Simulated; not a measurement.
# Property card for NiO₂

The calculation used DFT PBE+D3(BJ), scalar-relativistic, plane waves, PAW.

Plane waves to 420 eV, a k mesh through Γ of 12×12×6 on the computed 3-atom cell and Gaussian smearing (0.02 eV); no spin polarisation.

The structure is relaxed at this level of theory with its symmetry kept. Whether it is the stable form of this composition wasn't checked.

```yaml
crystal:
  lattice:
    - [2.43665, -1.40682, -0.00038]
    - [2.43665, 1.40682, -0.00038]
    - [-1.60732, 0.00000, 4.48146]
  atoms:
    - { symbol: Ni, position: [0.00000, 0.00000, 0.00000] }
    - { symbol: O, position: [0.73597, 0.73597, 0.21012] }
    - { symbol: O, position: [0.26403, 0.26403, 0.78988] }
```

| Item | Value |
| --- | --- |
| Space group | C2/m (No. 12) |
| Volume per atom | 10.24 Å³ |
| Kohn–Sham band gap | 0.94 eV |
| Löwdin character of the top 1 eV of the valence band | O 2p 51 %, Ni 3d 48 % |
| Löwdin character of the lowest 1 eV of the conduction band | O 2p 54 %, Ni 3d 43 % |
| Bader charges (e) | Ni (1 in the cell) 1.43, O (2 in the cell) -0.72 |

A ferromagnetic start lost its moments in a first run, so spin was left out; other magnetic orders weren't tried.

Time and hardware: a run of the PBE+D3(BJ) single point behind this (3 atoms in its input) took 42 s (wall time) on one thread of Arm Neoverse V2, with a peak memory of 0.52 GiB. Launch command: `dft run input.yaml --threads 1 --pin off --max-ram 2560MiB --backend cpu --events-out ev --progress --plain --runs-dir out`. The host was shared with other jobs. The program was a development build.
